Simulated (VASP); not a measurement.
The system is TiB.

```xyz
2
Lattice="0.0000 2.4798 2.4798 2.4798 0.0000 2.4798 2.4798 2.4798 0.0000" Properties=species:S:1:pos:R:3 pbc="T T T"
Ti    3.7197    3.7197    3.7197
B     0.0000    0.0000    0.0000
```

Base run:

```yaml
Program: VASP 6.6.1
Functional: r2SCAN
Potentials_or_basis: VASP PAW PBE potentials, release 64 (Ti_sv, B)
Cutoff: 520 eV
k_mesh: 14 × 14 × 14
Occupations: gaussian, width 0.1 eV
Spin: no spin polarisation
```

Its results: band gap on the k mesh none (metal or under the smearing width); pressure -0.1 GPa.

Q: After a change of settings the same cell gave: band gap on the k mesh none (metal or under the smearing width); pressure -3.2 GPa. Which change was it?
A. functional from r2SCAN to PBE; further incar settings from ALGO = Normal; EDIFF = 1e-06; NBANDS = 14 to ALGO = Fast; EDIFF = 1e-07; NBANDS = 14
B. functional from r2SCAN to PBEsol
C. further incar settings from ALGO = Normal; EDIFF = 1e-06; NBANDS = 14 to ALGO = Normal; EDIFF = 1e-07

A: B.

Caveats: the PAW data sets were made with another functional, which shifts forces and pressure a little.

Time and hardware: 5 timed runs behind this (inputs of 2 atoms) took 26 s to 1.8 min of wall time each (median 58 s), on one MPI rank of AMD EPYC 9R45 (Zen 5) or Intel Xeon 6975P-C (Granite Rapids). The hosts were shared with other jobs, which can slow a run.
